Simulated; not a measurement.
Sr2Bi2O5, one structure, two calculations

Cell: a computed structure from the Materials Project (it need not be an observed phase), taken as it stands.

Space group P2_1/m (No. 11); a = 7.4060, b = 6.2075, c = 7.6769 Å, β = 104.59°.

| site | Wyckoff | site symmetry | x | y | z |
| --- | --- | --- | --- | --- | --- |
| Sr1 | 2e | m | 0.6049 | 0.2500 | 0.6493 |
| Sr3 | 2e | m | 0.6313 | 0.2500 | 0.1576 |
| Bi5 | 2e | m | 0.1130 | 0.2500 | 0.5363 |
| Bi7 | 2e | m | 0.1292 | 0.2500 | 0.0240 |
| O9 | 2e | m | 0.9897 | 0.7500 | 0.7495 |
| O10 | 4f | 1 | 0.3118 | 0.4905 | 0.5717 |
| O15 | 4f | 1 | 0.3262 | 0.0094 | 0.0905 |

One atom of each set is listed.

First run. Level of theory: DFT, PBE, plane waves and PAW, scalar-relativistic, 420 eV cutoff, Γ-centred 3×4×3 k-points, Fermi–Dirac smearing 0.02 eV.

```
site  V_zz (10²¹ V/m²)     η
 Sr1              7.60  0.41
 Sr3              2.11  0.47
 Bi5             -44.9  0.59
 Bi7             -46.1  0.65
  O9              9.02  0.31
 O10              7.44  0.17
 O15              7.69  0.16
```

Second run. The same atoms and settings, except that the gradients are read without the response of the frozen cores to their surroundings (frozen_core: stored), which the first run includes.

(1) Given the first result, estimate the second.

Answers

(1) 

| site | V_zz | η | change of V_zz |
| --- | --- | --- | --- |
| Sr1 | 7.38 | 0.41 | -0.22 |
| Sr3 | 2.06 | 0.47 | -0.05 |
| Bi5 | -42.8 | 0.57 | +2.06 |
| Bi7 | -44.0 | 0.62 | +2.11 |
| O9 | 9.26 | 0.31 | +0.24 |
| O10 | 7.64 | 0.17 | +0.20 |
| O15 | 7.89 | 0.16 | +0.20 |

The largest change of V_zz is on Bi7, from -46.1 to -44.0. In per cent, |V_zz| changes by -3 to -2 on Sr, -5 on Bi, +3 on O (all sites that start above 0.5).

Spin–orbit coupling is left out, which by the program's warning shifts gradients at and beside heavy atoms such as Bi by some per cent, and by up to a factor of two.

Run times: of two timed runs behind this (inputs of 18 atoms), the shorter took 57 s of wall time and the longer 68 s, on one thread of Arm Neoverse V2. Launch command: `dft run input.yaml --threads 1 --pin off --max-ram 2560MiB --backend cpu --events-out ev --progress --plain --runs-dir out`. The hosts were shared, so the times are rough. The program was a development build.
